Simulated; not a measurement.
Geometry optimisation: input, command and trajectory.

```yaml
crystal:
  lattice:
    - [3.4364017407, 0.0, 0.0]
    - [0.0, 3.4364017407, 0.0]
    - [0.0, 0.0, 3.1251804509]
  atoms:
    - { symbol: Ti, position: [0.5, 0.5, 0.5] }
    - { symbol: Au, position: [0.0, 0.0, 0.0] }
basis:
  ecutwfc: 500
kpoints:
  mp_grid: { grid: [16, 16, 16] }
hamiltonian:
  xc: r2scan
scf:
  occupations: { method: gaussian, width: 0.1 }
output:
  forces: true
  stress: true
  eigenvalues: true
relax:
  adjacent_minimum: "off"
  f_tol: 0.008
  max_steps: 40
  cell: { stress_tol: 0.015, fix: [a, b, gamma] }
```

```bash
dft run input.yaml --threads 1 --pin off --max-ram 2560MiB --backend cpu --events-out ev --progress --plain --runs-dir out
```

Level of theory: DFT r2SCAN, scalar-relativistic, plane waves, PAW.

Of 8 frames 7 are shown, positions in Å and forces in eV/Å; the SCF threshold varies from step to step. Steps run on the plane waves of an earlier cell, with a Pulay correction in the pressure. The basis is chosen afresh for the last frame, the zero of the energies, and at times for earlier ones too; energy and pressure can step there, also at an unchanged geometry. Where two frames share a geometry here, they differ by under 2 meV/atom and 0.3 GPa.

```xyz
2
Lattice="3.4364 0.0000 0.0000 0.0000 3.4364 0.0000 0.0000 0.0000 3.1252" Properties=species:S:1:pos:R:3:forces:R:3 pbc="T T T" step=1 free_energy_over_end_meV_per_atom=57.14 pressure_GPa=-10.42
Ti    1.7182    1.7182    1.5626    0.0000    0.0000    0.0000
Au    0.0000    0.0000    0.0000    0.0000    0.0000    0.0000
2
Lattice="3.4364 0.0000 0.0000 0.0000 3.4364 0.0000 0.0000 0.0000 2.9728" Properties=species:S:1:pos:R:3:forces:R:3 pbc="T T T" step=2 free_energy_over_end_meV_per_atom=10.64 pressure_GPa=-4.61
Ti    1.7182    1.7182    1.4864    0.0000    0.0000    0.0000
Au    0.0000    0.0000    0.0000    0.0000    0.0000    0.0000
2
Lattice="3.4364 0.0000 0.0000 0.0000 3.4364 0.0000 0.0000 0.0000 2.8316" Properties=species:S:1:pos:R:3:forces:R:3 pbc="T T T" step=3 free_energy_over_end_meV_per_atom=1.08 pressure_GPa=2.56
Ti    1.7182    1.7182    1.4158    0.0000    0.0000    0.0000
Au    0.0000    0.0000    0.0000    0.0000    0.0000    0.0000
2
Lattice="3.4364 0.0000 0.0000 0.0000 3.4364 0.0000 0.0000 0.0000 2.8792" Properties=species:S:1:pos:R:3:forces:R:3 pbc="T T T" step=4 free_energy_over_end_meV_per_atom=-0.53 pressure_GPa=-0.11
Ti    1.7182    1.7182    1.4396    0.0000    0.0000    0.0000
Au    0.0000    0.0000    0.0000    0.0000    0.0000    0.0000
2
Lattice="3.4364 0.0000 0.0000 0.0000 3.4364 0.0000 0.0000 0.0000 2.8702" Properties=species:S:1:pos:R:3:forces:R:3 pbc="T T T" step=5 free_energy_over_end_meV_per_atom=-0.66 pressure_GPa=0.37
Ti    1.7182    1.7182    1.4351    0.0000    0.0000    0.0000
Au    0.0000    0.0000    0.0000    0.0000    0.0000    0.0000
2
Lattice="3.4364 0.0000 0.0000 0.0000 3.4364 0.0000 0.0000 0.0000 2.8702" Properties=species:S:1:pos:R:3:forces:R:3 pbc="T T T" step=6 free_energy_over_end_meV_per_atom=0.00 pressure_GPa=0.34
Ti    1.7182    1.7182    1.4351    0.0000    0.0000    0.0000
Au    0.0000    0.0000    0.0000    0.0000    0.0000    0.0000
2
Lattice="3.4364 0.0000 0.0000 0.0000 3.4364 0.0000 0.0000 0.0000 2.8694" Properties=species:S:1:pos:R:3:forces:R:3 pbc="T T T" step=8 free_energy_over_end_meV_per_atom=0.00 pressure_GPa=0.38
Ti    1.7182    1.7182    1.4347    0.0000    0.0000    0.0000
Au    0.0000    0.0000    0.0000    0.0000    0.0000    0.0000
```

It took 5.2 min on 1 thread of Arm Neoverse V1, on a shared host, peak memory 0.67 GiB.

Spin–orbit coupling is left out, which can shift energies with elements as heavy as these.